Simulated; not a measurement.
Input and command of a calculation (plane waves; scalar-relativistic PAW potentials unless the input names others):

```yaml
crystal:
  lattice:
    - [4.0148756498, 1.9e-09, 0.0001605196]
    - [-2.0074378233, 3.4769843067, -0.0001605196]
    - [2.0075678268, -1.1590698252, 3.2614727032]
  atoms:
    - { symbol: Be, position: [0.000202104, -0.000202104, -0.0006105713] }
    - { symbol: Te, position: [0.749797896, 0.250202104, 0.7506105713] }
kpoints:
  mp_grid: { grid: [9, 9, 8] }
hamiltonian:
  xc: r2scan
  pseudopotentials: { kind: paw, source: dft }
scf:
  occupations: { method: gaussian, width: 0.02 }
output:
  forces: true
  eigenvalues: true
  stress: true
```

```bash
dft run input.yaml --threads 2 --pin off --max-ram 5120MiB --backend cpu --events-out ev --progress --plain --runs-dir out
```

Abridged log:
```
Basis set: ecut = 1250 eV, 4603 PW (Γ), exchange–correlation on 288×288×288 points (64 copies of the dense FFT grid, shifted against one another)
Bands: 14, of which v1, the nominal top of the filled ones, is band 10 counted from 1 (9 counted from 0)
Symmetry: 2 space group operations
k-points: 185 of 648 (time reversal used)
SCF iter   1: F=—  HF=-7400.431618 eV  |F-HF|=—  |Δ(HF+E_count)|=         —  Δρ=3.14e-2  dr2=5.74e-1  dr2_τ=2.21e-2  ethr=2.84e-3  ⟨swp⟩=1.0  Hψ=23175  notcnv=0
SCF iter   2: F=—  HF=-7400.334577 eV  |F-HF|=—  |Δ(HF+E_count)|=   9.70e-2  Δρ=1.23e-2  dr2=5.99e-2  dr2_τ=2.58e-3  ethr=2.84e-3  ⟨swp⟩=3.1  Hψ=4570  notcnv=0
SCF iter   3: F=—  HF=-7400.349388 eV  |F-HF|=—  |Δ(HF+E_count)|=   1.48e-2  Δρ=4.08e-3  dr2=4.98e-3  dr2_τ=9.23e-4  ethr=2.99e-4  ⟨swp⟩=3.0  Hψ=4618  notcnv=0
SCF iter   4: F=—  HF=-7400.353293 eV  |F-HF|=—  |Δ(HF+E_count)|=   3.90e-3  Δρ=8.51e-4  dr2=2.75e-4  dr2_τ=8.70e-5  ethr=2.49e-5  ⟨swp⟩=4.0  Hψ=5736  notcnv=0
SCF iter   5: F=—  HF=-7400.353517 eV  |F-HF|=—  |Δ(HF+E_count)|=   2.24e-4  Δρ=1.33e-4  dr2=5.74e-6  dr2_τ=2.23e-6  ethr=1.37e-6  ⟨swp⟩=2.6  Hψ=4866  notcnv=0
SCF iter   6: F=—  HF=-7400.353494 eV  |F-HF|=—  |Δ(HF+E_count)|=   2.34e-5  Δρ=1.62e-5  dr2=6.40e-8  dr2_τ=9.71e-9  ethr=5.00e-10  ⟨swp⟩=7.7  Hψ=18779  notcnv=0
SCF iter   7: F=-7400.353494 eV  HF=-7400.353494 eV  |F-HF|=4.27e-10  |Δ(HF+E_count)|=   9.74e-8  Δρ=1.37e-6  dr2=6.25e-10  dr2_τ=3.05e-10  ethr=3.20e-10  ⟨swp⟩=3.2  Hψ=10217  notcnv=0
SCF 1 converged in 7 iterations: F = -7400.353494 eV  dr2 = 6.25e-10
SCF converged after 7 iterations
Free energy (F): -7400.353494 eV
Harris-Foulkes:  -7400.353494 eV  (|F-HF|=4.27e-10)
Internal energy: -7400.353494 eV  (E = F + TS)
E sigma→0 (E₀):  -7400.353494 eV
Fermi energy:    8.858836 eV
--- Forces (eV/Å), atoms counted from 1 ---
  atom   1  Be    -0.00005714     0.00003299     0.00209081
  atom   2  Te     0.00006557    -0.00003786    -0.00205843
--- Stress (GPa, compression-positive) ---
       -0.480371       0.000584       0.000218
        0.000584      -0.479697      -0.000126
        0.000218      -0.000126       0.043900
  P = ⅓ Tr σ = -0.3054 GPa (-3.054 kbar)
```

Apart from outputs and empty bands, the input differs from a reference run on usual settings in hamiltonian.pseudopotentials: not typed → {"kind": "paw", "source": "dft"}; basis.ecutwfc: 500 → not typed. The reference, at the same geometry (not necessarily relaxed), gave pressure -0.34 GPa, largest force 0.002 eV/Å, gap on the mesh 2.39 eV. This run converged in 7 SCF iterations (reference: 6) with a total energy on another zero, pressure -0.31 GPa, largest force 0.002 eV/Å, gap on the mesh 2.39 eV.

It took 27 s on 2 threads of Intel(R) Xeon(R) 6975P-C (Granite Rapids), with other jobs on the host, peak memory 2.2 GiB.